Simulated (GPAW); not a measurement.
# Cu (Fm-3m) in GPAW: further runs

The runs below take Cu through energy-loss spectrum, with PBE.

Everything below comes from runs of GPAW 26.7.0. Logs are shortened: lines on timing, memory, paths and dates and some standing lists are left out, and cuts for length are marked. The log counts tension as positive stress, the text compression.

### Step 1. The structure

It takes space group Fm-3m (No. 225, cubic). Conventional cell: a = 3.541 Å, b = 3.541 Å, c = 3.541 Å, α = 90.00°, β = 90.00°, γ = 90.00°. Cu (site symmetry m-3m) has 12 Cu at 2.50 Å as nearest neighbours.

### Step 2. Energy-loss spectrum, PBE

run.py reads:

```python
import numpy as np
from ase import Atoms
from ase.dft.bandgap import bandgap
from ase.io import write
from gpaw import GPAW, PW
from gpaw.response.df import DielectricFunction

atoms = Atoms(['Cu'],
              cell=[[0.0, 1.7706018915, 1.7706018915],
                    [1.7706018915, 0.0, 1.7706018915],
                    [1.7706018915, 1.7706018915, 0.0]],
              scaled_positions=[[0.0, 0.0, 0.0]],
              pbc=True)

calc = GPAW(mode=PW(500),
            xc='PBE',
            kpts={'size': (10, 10, 10), 'gamma': True},
            occupations={'name': 'fermi-dirac', 'width': 0.05},
            nbands=14,
            convergence={'density': 1e-06},
            maxiter=150,
            txt='gpaw.txt')
atoms.calc = calc
energy = atoms.get_potential_energy()
calc.write('gs.gpw')
write('result.traj', atoms)
print(f'Energy: {energy:.6f} eV')
print('Fermi level:', round(calc.get_fermi_level(), 4), 'eV')
print(f'Gap: {bandgap(calc)[0]:.4f} eV, direct: {bandgap(calc, direct=True)[0]:.4f} eV')

dense = calc.fixed_density(kpts={'size': (32, 32, 32), 'gamma': True},
                           nbands=28, convergence={'bands': 22, 'eigenstates': 1e-7},
                           update_fermi_level=True, txt='dense.txt')
dense.write('dense.gpw', mode='all')

df = DielectricFunction('dense.gpw', frequencies={'type': 'nonlinear', 'domega0': 0.05, 'omega2': 10},
                        eta=0.2, ecut=50, nbands=22, txt='df.txt')
for i, q_c in enumerate([[0.03125, 0.0, 0.0], [0.5, 0.0, 0.0]]):
    eels0, eels = df.get_eels_spectrum(xc='RPA', q_c=q_c, filename=f'eels_{i}.csv')
    q = np.linalg.norm(2 * np.pi * np.array(q_c) @ atoms.cell.reciprocal())
    w = df.get_frequencies()
    print(f'|q| = {q:.4f} 1/A: loss peak at {w[eels[w < 45].argmax()]:.3f} eV (below 45 eV)')
```

Potentials or basis: GPAW PAW data sets (gpaw-data 1.2.1), pw.

Launch:

```
$ OMP_NUM_THREADS=1 python run.py
```

gpaw.txt:

```text
__  _  _
 | _ |_)|_||  |
 |__||  | ||/\| - 26.7.0

Input parameters:
  mode=PW(ecut=500.0),
  convergence={'density': 1e-06},
  kpts=MonkhorstPack(size=(10, 10, 10), gamma=True),
  maxiter=150,
  nbands=14,
  occupations=Occupations(name='fermi-dirac', width=0.05),
  xc=XC(name='PBE')

Diagonalizing LCAO Hamiltonian
Converting LCAO to pw mode

       Cu

Atoms  # Å, Bohr magnetons
|   | symbol |        x |        y |        z |    initial magnetic moments |
|---|--------|----------|----------|----------|-----------------------------|
| 0 |     Cu | 0.000000 | 0.000000 | 0.000000 | ( 0.0000,  0.0000,  0.0000) |

Unit cell  # Å
| periodic |        x |        y |        z |  lengths |    angles |
|----------|----------|----------|----------|----------|-----------|
|      yes | 0.000000 | 1.770602 | 1.770602 | 2.504009 | 60.000000 |
|      yes | 1.770602 | 0.000000 | 1.770602 | 2.504009 | 60.000000 |
|      yes | 1.770602 | 1.770602 | 0.000000 | 2.504009 | 60.000000 |

Number of symmetries: 48
Symmetry operations  # r_c * U_cc + t_c -> r_c
|    | kind |            matrix            |
|----|------|------------------------------|
|  0 |  σ   |  1, 0, 0,  1, 0,-1,  1,-1, 0 |
|  1 |  C2  |  1, 0, 0,  1,-1, 0,  1, 0,-1 |
|  2 |  E   |  1, 0, 0,  0, 1, 0,  0, 0, 1 |
|  3 |  σ   |  1, 0, 0,  0, 0, 1,  0, 1, 0 |
|  4 |  C4  |  1, 0,-1,  1, 0, 0,  1,-1, 0 |
|  5 |  S6  |  1, 0,-1,  1,-1, 0,  1, 0, 0 |
|  6 |  σ   |  1, 0,-1,  0, 1,-1,  0, 0,-1 |
|  7 |  C3  |  1, 0,-1,  0, 0,-1,  0, 1,-1 |
|  8 |  S6  |  1,-1, 0,  1, 0, 0,  1, 0,-1 |
|  9 |  C4  |  1,-1, 0,  1, 0,-1,  1, 0, 0 |
| 10 |  C3  |  1,-1, 0,  0,-1, 1,  0,-1, 0 |
| 11 |  σ   |  1,-1, 0,  0,-1, 0,  0,-1, 1 |
| 12 |  σ   |  0, 1, 0,  1, 0, 0,  0, 0, 1 |
| 13 |  C4  |  0, 1, 0,  0, 1,-1, -1, 1, 0 |
| 14 |  C3  |  0, 1, 0,  0, 0, 1,  1, 0, 0 |
| 15 |  S6  |  0, 1, 0, -1, 1, 0,  0, 1,-1 |
| 16 |  C2  |  0, 1,-1,  1, 0,-1,  0, 0,-1 |
| 17 |  σ   |  0, 1,-1,  0, 1, 0, -1, 1, 0 |
| 18 |  S4  |  0, 1,-1,  0, 0,-1,  1, 0,-1 |
| 19 |  C4  |  0, 1,-1, -1, 1, 0,  0, 1, 0 |
| 20 |  C3  |  0, 0, 1,  1, 0, 0,  0, 1, 0 |
| 21 |  σ   |  0, 0, 1,  0, 1, 0,  1, 0, 0 |
| 22 |  S6  |  0, 0, 1,  0,-1, 1, -1, 0, 1 |
| 23 |  C4  |  0, 0, 1, -1, 0, 1,  0,-1, 1 |
| 24 |  S4  |  0, 0,-1,  1, 0,-1,  0, 1,-1 |
| 25 |  C3  |  0, 0,-1,  0, 1,-1,  1, 0,-1 |
| 26 |  C2  |  0, 0,-1,  0,-1, 0, -1, 0, 0 |
| 27 |  S6  |  0, 0,-1, -1, 0, 0,  0,-1, 0 |
| 28 |  S4  |  0,-1, 1,  1,-1, 0,  0,-1, 0 |
| 29 |  C4  |  0,-1, 1,  0, 0, 1, -1, 0, 1 |
| 30 |  C2  |  0,-1, 1,  0,-1, 0,  1,-1, 0 |
| 31 |  σ   |  0,-1, 1, -1, 0, 1,  0, 0, 1 |
| 32 |  C3  |  0,-1, 0,  1,-1, 0,  0,-1, 1 |
| 33 |  S6  |  0,-1, 0,  0, 0,-1, -1, 0, 0 |
| 34 |  S4  |  0,-1, 0,  0,-1, 1,  1,-1, 0 |
| 35 |  C2  |  0,-1, 0, -1, 0, 0,  0, 0,-1 |
| 36 |  C2  | -1, 1, 0,  0, 1, 0,  0, 1,-1 |
| 37 |  S6  | -1, 1, 0,  0, 1,-1,  0, 1, 0 |
| 38 |  S4  | -1, 1, 0, -1, 0, 1, -1, 0, 0 |
| 39 |  C3  | -1, 1, 0, -1, 0, 0, -1, 0, 1 |
| 40 |  S6  | -1, 0, 1,  0, 0, 1,  0,-1, 1 |
| 41 |  C2  | -1, 0, 1,  0,-1, 1,  0, 0, 1 |
| 42 |  C3  | -1, 0, 1, -1, 1, 0, -1, 0, 0 |
| 43 |  S4  | -1, 0, 1, -1, 0, 0, -1, 1, 0 |
| 44 |  C2  | -1, 0, 0,  0, 0,-1,  0,-1, 0 |
| 45 |  i   | -1, 0, 0,  0,-1, 0,  0, 0,-1 |
| 46 |  σ   | -1, 0, 0, -1, 1, 0, -1, 0, 1 |
| 47 |  C2  | -1, 0, 0, -1, 0, 1, -1, 1, 0 |

BZ-sampling:
  Number of BZ points: 1000
  Number of IBZ points: 47

  Monkhorst-Pack size: [10, 10, 10]
  Monkhorst-Pack shift: [0.05, 0.05, 0.05]

K-points  # in reciprocal-cell coordinates
|     |                                coordinates |     weight |
|-----|--------------------------------------------|------------|
|   0 | (  0.00000000,   0.00000000,   0.00000000) | 0.00100000 |
|   1 | (  0.10000000,   0.10000000,   0.00000000) | 0.00600000 |
|   2 | (  0.10000000,   0.10000000,   0.10000000) | 0.00800000 |
|   3 | (  0.20000000,   0.10000000,   0.10000000) | 0.01200000 |
|   4 | (  0.20000000,   0.20000000,   0.00000000) | 0.00600000 |
|   5 | (  0.20000000,   0.20000000,   0.10000000) | 0.02400000 |
|   6 | (  0.20000000,   0.20000000,   0.20000000) | 0.00800000 |
|   7 | (  0.30000000,   0.20000000,   0.10000000) | 0.02400000 |
|   8 | (  0.30000000,   0.20000000,   0.20000000) | 0.02400000 |
|   9 | (  0.30000000,   0.30000000,   0.00000000) | 0.00600000 |
| ... |                                            |            |
|  46 | (  0.50000000,   0.50000000,   0.50000000) | 0.00400000 |

Plane wave coefficients: 292
Cutoff: 500.0 eV

Spin-components: 1 (collinear spins)
Bands:           14
Projectors:      6
Spin-degeneracy: 2
Datatype:        complex128

Parallelization:
  kpt:    1
  domain: 1
  band:   1

Density:
  Valence electrons: 11.0
  Components: 1
  Grid points: [14 14 14]
  Charge: 0.0  # |e|

Potential:
  Grid points: [14 14 14]

species:
  Cu:
    name:    Copper
    Z:       29.0
    valence: 11
    core:    18
    charge:  0.0  # [|e|]
    compensation charges:
      type: gauss
      rc: 0.33  # [Å]
      lmax: 2
    cutoffs:
      filter: 2.06  # [Å]
      core: 2.43  # [Å]
    projectors
    | kind |    occ | energy [eV] | rcut [Å] |
    |------|--------|-------------|----------|
    |   4s |  1.000 |      -4.609 |    1.164 |
    |   4p |  0.000 |      -0.698 |    1.164 |
    |   3d | 10.000 |      -5.039 |    1.058 |
    |    s |        |      22.603 |    1.164 |
    |    p |        |      26.513 |    1.164 |
    |    d |        |      22.172 |    1.058 |

    Using partial waves for Cu as LCAO basis

Reference energy: -45021.451841  # eV

eigensolver:
  PPCG
  Converge bands: occupied
  niter=2

density mixing:
  MSR1-Mixer
  Pratt-step length: 0.05
  Maximum mixing coefficient: 0.75
  Old densities: 10
  SVD Regularization: 0.005
  Good broyden scale: 1.0
  Trust region scale: 1.0
  Backstep threshold: 4.0
  History deletion threshold: 6.0
  Fourier metric: weight=20.0, sigma=0.015

occupation numbers:
  Fermi-Dirac:
    width: 0.0500  # eV

poisson solver:
  ecut: 4000.0  # eV

xc functional:
  name: PBE with 2 nearest neighbor stencil

convergence criteria:
- Maximum integral of absolute [dens]ity change: 1e-06 electrons / valence electron
- Maximum [total energy] change in last 3 cyles: 0.0005 eV / valence electron
- Maximum integral of absolute [eigenst]ate change: 4e-08 eV^2 / valence electron
maximum number of iterations: 150

SCF iterations
|iter     | |      energy | eigst |  dens |
|---------|-|-------------|-------|-------|
|iter:   1| |   -4.594440 | -0.47 |       |
|iter:   2| |   -4.227553 | -3.11 | -0.89 |
|iter:   3| |   -3.630499 | -2.15 | -0.99 |
|iter:   4| |   -3.618018 | -4.05 | -1.76 |
|iter:   5| |   -3.610415 | -3.45 | -1.96 |
|iter:   6| |   -3.610419 | -6.56 | -3.43 |
|iter:   7| |   -3.610413c| -6.31 | -3.50 |
|iter:   8| |   -3.610413c| -7.74c| -4.68 |
|iter:   9| |   -3.610413c| -7.76c| -4.97 |
|iter:  10| |   -3.610413c| -9.07c| -6.10c|

Converged in 10 steps
Energy contributions relative to reference atoms: (reference = -45021.451841)

Energy contributions:
  Kinetic:         -10.092844
  Coulomb:           7.924221
  Zero:              0.080055
  External:          0.000000
  Xc:               -1.519395
  Entropy:          -0.004901
  Spinorbit:         0.000000
  ----------------------------
  Free energy:      -3.612864
  Extrapolated:     -3.610413

dipole moment: (-7.736272, -7.736272, -7.736272)  # |e|*Ang

Fermi level: 8.761
Eigenvalues  # (at kpt = [0.000, 0.000, 0.000])
| band index |      eig [eV] | occ [0-2] |
|------------|---------------|-----------|
|          0 |        -0.989 |     2.000 |
|          1 |         5.648 |     2.000 |
|          2 |         5.648 |     2.000 |
|          3 |         5.648 |     2.000 |
|          4 |         6.549 |     2.000 |
|          5 |         6.549 |     2.000 |
|          6 |        32.427 |     0.000 |
|          7 |        35.308 |     0.000 |
|          8 |        35.308 |     0.000 |
|          9 |        35.308 |     0.000 |
|         10 |        37.553 |     0.000 |
|         11 |        37.553 |     0.000 |
|         12 |        37.553 |     0.000 |
|         13 |        41.405 |     0.000 |

No gap
No difference between direct/indirect transitions
# Writing to gs.gpw (mode='')
```

Run time: 2.6 min. Hardware: 1 thread of Arm Neoverse V2, shared host; peak memory 0.43 GiB.

Results:

```yaml
Free_energy: -3.6129 eV
Band_gap_on_the_k_mesh: none (metal or under the smearing width)
```

Caveat: the highest transitions drop out of the frequency grid; the Lanczos chain is short for so many electrons, so humps in the spectrum may be artefacts.

### Step 3. Energy-loss spectrum, PBE

This run uses another cell than the first one, of 11.57 Å³/atom, 1.043 times its volume.

Edit run.py of step 2 so:

```diff
@@ -8,5 +8,5 @@
 atoms = Atoms(['Cu'],
-              cell=[[0.0, 1.7706018915, 1.7706018915],
-                    [1.7706018915, 0.0, 1.7706018915],
-                    [1.7706018915, 1.7706018915, 0.0]],
+              cell=[[0.0, 1.795368762, 1.795368762],
+                    [1.795368762, 0.0, 1.795368762],
+                    [1.795368762, 1.795368762, 0.0]],
               scaled_positions=[[0.0, 0.0, 0.0]],
```

Potentials or basis: GPAW PAW data sets (gpaw-data 1.2.1), pw.

Launch:

```
$ OMP_NUM_THREADS=1 python run.py
```

gpaw.txt:

```text
__  _  _
 | _ |_)|_||  |
 |__||  | ||/\| - 26.7.0

Input parameters:
  mode=PW(ecut=500.0),
  convergence={'density': 1e-06},
  kpts=MonkhorstPack(size=(10, 10, 10), gamma=True),
  maxiter=150,
  nbands=14,
  occupations=Occupations(name='fermi-dirac', width=0.05),
  xc=XC(name='PBE')

Diagonalizing LCAO Hamiltonian
Converting LCAO to pw mode

       Cu

Atoms  # Å, Bohr magnetons
|   | symbol |        x |        y |        z |    initial magnetic moments |
|---|--------|----------|----------|----------|-----------------------------|
| 0 |     Cu | 0.000000 | 0.000000 | 0.000000 | ( 0.0000,  0.0000,  0.0000) |

Unit cell  # Å
| periodic |        x |        y |        z |  lengths |    angles |
|----------|----------|----------|----------|----------|-----------|
|      yes | 0.000000 | 1.795369 | 1.795369 | 2.539035 | 60.000000 |
|      yes | 1.795369 | 0.000000 | 1.795369 | 2.539035 | 60.000000 |
|      yes | 1.795369 | 1.795369 | 0.000000 | 2.539035 | 60.000000 |

Number of symmetries: 48
Symmetry operations  # r_c * U_cc + t_c -> r_c
[... 164 lines left out ...]
|iter:   4| |   -3.648923 | -4.19 | -1.77 |
|iter:   5| |   -3.641616 | -3.55 | -1.95 |
|iter:   6| |   -3.641623 | -6.47 | -3.46 |
|iter:   7| |   -3.641616c| -6.36 | -3.56 |
|iter:   8| |   -3.641616c| -7.79c| -4.70 |
|iter:   9| |   -3.641616c| -7.87c| -5.02 |
|iter:  10| |   -3.641616c| -9.17c| -6.02c|

Converged in 10 steps
Energy contributions relative to reference atoms: (reference = -45021.451841)

Energy contributions:
  Kinetic:         -11.519001
  Coulomb:           9.020271
  Zero:              0.075658
  External:          0.000000
  Xc:               -1.216156
  Entropy:          -0.004775
  Spinorbit:         0.000000
  ----------------------------
  Free energy:      -3.644003
  Extrapolated:     -3.641616

dipole moment: (-7.831763, -7.831763, -7.831763)  # |e|*Ang

Fermi level: 8.204
Eigenvalues  # (at kpt = [0.000, 0.000, 0.000])
| band index |      eig [eV] | occ [0-2] |
|------------|---------------|-----------|
|          0 |        -1.220 |     2.000 |
|          1 |         5.226 |     2.000 |
|          2 |         5.226 |     2.000 |
|          3 |         5.226 |     2.000 |
|          4 |         6.070 |     2.000 |
|          5 |         6.070 |     2.000 |
|          6 |        31.491 |     0.000 |
|          7 |        34.053 |     0.000 |
|          8 |        34.053 |     0.000 |
|          9 |        34.053 |     0.000 |
|         10 |        36.290 |     0.000 |
|         11 |        36.290 |     0.000 |
|         12 |        36.290 |     0.000 |
|         13 |        40.136 |     0.000 |

No gap
No difference between direct/indirect transitions
# Writing to gs.gpw (mode='')
```

Wall time 2.6 min (1 thread of Arm Neoverse V2, shared host); peak memory 0.44 GiB.

Results:

```yaml
Free_energy: -3.6440 eV
Band_gap_on_the_k_mesh: none (metal or under the smearing width)
```

Caveat: the highest transitions drop out of the frequency grid; the Lanczos chain is short for so many electrons, so humps in the spectrum may be artefacts.

### Step 4. Energy-loss spectrum, PBE

This run uses another cell than the first one, of 12.05 Å³/atom, 1.085 times its volume.

Edit run.py of step 3 so:

```diff
@@ -8,5 +8,5 @@
 atoms = Atoms(['Cu'],
-              cell=[[0.0, 1.795368762, 1.795368762],
-                    [1.795368762, 0.0, 1.795368762],
-                    [1.795368762, 1.795368762, 0.0]],
+              cell=[[0.0, 1.8194705475, 1.8194705475],
+                    [1.8194705475, 0.0, 1.8194705475],
+                    [1.8194705475, 1.8194705475, 0.0]],
               scaled_positions=[[0.0, 0.0, 0.0]],
```

Potentials or basis: GPAW PAW data sets (gpaw-data 1.2.1), pw.

Launch:

```
$ OMP_NUM_THREADS=1 python run.py
```

gpaw.txt:

```text
__  _  _
 | _ |_)|_||  |
 |__||  | ||/\| - 26.7.0

Input parameters:
  mode=PW(ecut=500.0),
  convergence={'density': 1e-06},
  kpts=MonkhorstPack(size=(10, 10, 10), gamma=True),
  maxiter=150,
  nbands=14,
  occupations=Occupations(name='fermi-dirac', width=0.05),
  xc=XC(name='PBE')

Diagonalizing LCAO Hamiltonian
Converting LCAO to pw mode

       Cu

Atoms  # Å, Bohr magnetons
|   | symbol |        x |        y |        z |    initial magnetic moments |
|---|--------|----------|----------|----------|-----------------------------|
| 0 |     Cu | 0.000000 | 0.000000 | 0.000000 | ( 0.0000,  0.0000,  0.0000) |

Unit cell  # Å
| periodic |        x |        y |        z |  lengths |    angles |
|----------|----------|----------|----------|----------|-----------|
|      yes | 0.000000 | 1.819471 | 1.819471 | 2.573120 | 60.000000 |
|      yes | 1.819471 | 0.000000 | 1.819471 | 2.573120 | 60.000000 |
|      yes | 1.819471 | 1.819471 | 0.000000 | 2.573120 | 60.000000 |

Number of symmetries: 48
Symmetry operations  # r_c * U_cc + t_c -> r_c
|    | kind |            matrix            |
|----|------|------------------------------|
|  0 |  σ   |  1, 0, 0,  1, 0,-1,  1,-1, 0 |
|  1 |  C2  |  1, 0, 0,  1,-1, 0,  1, 0,-1 |
|  2 |  E   |  1, 0, 0,  0, 1, 0,  0, 0, 1 |
|  3 |  σ   |  1, 0, 0,  0, 0, 1,  0, 1, 0 |
|  4 |  C4  |  1, 0,-1,  1, 0, 0,  1,-1, 0 |
|  5 |  S6  |  1, 0,-1,  1,-1, 0,  1, 0, 0 |
|  6 |  σ   |  1, 0,-1,  0, 1,-1,  0, 0,-1 |
|  7 |  C3  |  1, 0,-1,  0, 0,-1,  0, 1,-1 |
|  8 |  S6  |  1,-1, 0,  1, 0, 0,  1, 0,-1 |
|  9 |  C4  |  1,-1, 0,  1, 0,-1,  1, 0, 0 |
| 10 |  C3  |  1,-1, 0,  0,-1, 1,  0,-1, 0 |
| 11 |  σ   |  1,-1, 0,  0,-1, 0,  0,-1, 1 |
[... 134 lines left out ...]

xc functional:
  name: PBE with 2 nearest neighbor stencil

convergence criteria:
- Maximum integral of absolute [dens]ity change: 1e-06 electrons / valence electron
- Maximum [total energy] change in last 3 cyles: 0.0005 eV / valence electron
- Maximum integral of absolute [eigenst]ate change: 4e-08 eV^2 / valence electron
maximum number of iterations: 150

SCF iterations
|iter     | |      energy | eigst |  dens |
|---------|-|-------------|-------|-------|
|iter:   1| |   -4.601410 | -0.50 |       |
|iter:   2| |   -4.230690 | -3.08 | -0.89 |
|iter:   3| |   -3.668840 | -2.11 | -1.00 |
|iter:   4| |   -3.659078 | -4.29 | -1.78 |
|iter:   5| |   -3.652084 | -3.66 | -1.95 |
|iter:   6| |   -3.652092 | -6.66 | -3.50 |
|iter:   7| |   -3.652086c| -6.40 | -3.62 |
|iter:   8| |   -3.652085c| -7.78c| -4.70 |
|iter:   9| |   -3.652085c| -8.03c| -5.06 |
|iter:  10| |   -3.652085c| -9.25c| -5.88 |
|iter:  11| |   -3.652085c|-10.16c| -6.70c|

Converged in 11 steps
Energy contributions relative to reference atoms: (reference = -45021.451841)

Energy contributions:
  Kinetic:         -12.648987
  Coulomb:           9.880206
  Zero:              0.072134
  External:          0.000000
  Xc:               -0.953190
  Entropy:          -0.004495
  Spinorbit:         0.000000
  ----------------------------
  Free energy:      -3.654333
  Extrapolated:     -3.652085

dipole moment: (-7.924375, -7.924375, -7.924375)  # |e|*Ang

Fermi level: 7.698
Eigenvalues  # (at kpt = [0.000, 0.000, 0.000])
| band index |      eig [eV] | occ [0-2] |
|------------|---------------|-----------|
|          0 |        -1.428 |     2.000 |
|          1 |         4.834 |     2.000 |
|          2 |         4.834 |     2.000 |
|          3 |         4.834 |     2.000 |
|          4 |         5.629 |     2.000 |
|          5 |         5.629 |     2.000 |
|          6 |        30.617 |     0.000 |
|          7 |        32.877 |     0.000 |
|          8 |        32.877 |     0.000 |
|          9 |        32.877 |     0.000 |
|         10 |        35.119 |     0.000 |
|         11 |        35.119 |     0.000 |
|         12 |        35.119 |     0.000 |
|         13 |        38.948 |     0.000 |

No gap
No difference between direct/indirect transitions
# Writing to gs.gpw (mode='')
```

stdout:

```text
Energy: -3.652085 eV
Fermi level: 7.6978 eV
Gap: 0.0000 eV, direct: 0.0000 eV
|q| = 0.0935 1/A: loss peak at 27.020 eV (below 45 eV)
|q| = 1.4953 1/A: loss peak at 24.058 eV (below 45 eV)
```

df.txt:

```text
NonLinearFrequencyDescriptor(from 0.000 to 83.949 eV, 376 points)
NonLinearFrequencyDescriptor(from 0.000 to 83.949 eV, 376 points)

Calculating chi0 body with:
    Ground state adapter containing:
    Number of spins: 1
    Number of kpoints: 32768
    Number of irreducible kpoints: 897
    Number of completely occupied states: 5
    Number of partially occupied states: 6

    Linear response parametrization:
    q_c: [0.03125, 0.0, 0.0]
    Number of frequency points: 376
    Planewave cutoff: 50.0
    Number of bands: 22
    Number of planewaves: 15
    Broadening (eta): 0.2

Integrating chi0 body.

Symmetries of q_c:
    Direct symmetries (Uq -> q): 6
    Indirect symmetries (TUq -> q): 0
In total 6 allowed symmetries.

Integral kind: spectral function

Finished calculating chi0

Calculating chi0 body with:
    Ground state adapter containing:
    Number of spins: 1
    Number of kpoints: 32768
    Number of irreducible kpoints: 897
    Number of completely occupied states: 5
    Number of partially occupied states: 6

    Linear response parametrization:
    q_c: [0.5, 0.0, 0.0]
    Number of frequency points: 376
    Planewave cutoff: 50.0
    Number of bands: 22
    Number of planewaves: 8
    Broadening (eta): 0.2

Integrating chi0 body.

Symmetries of q_c:
    Direct symmetries (Uq -> q): 12
    Indirect symmetries (TUq -> q): 0
In total 12 allowed symmetries.

Integral kind: spectral function

Finished calculating chi0
```

It took 2.7 min on 1 thread of Arm Neoverse V2, shared host; peak memory 0.44 GiB.

Results:

- Free energy: -3.6543 eV
- Band gap on the k mesh: none (metal or under the smearing width)

Caveat: the highest transitions drop out of the frequency grid; the Lanczos chain is short for so many electrons, so humps in the spectrum may be artefacts.

(Continued in part 2 of 2.)
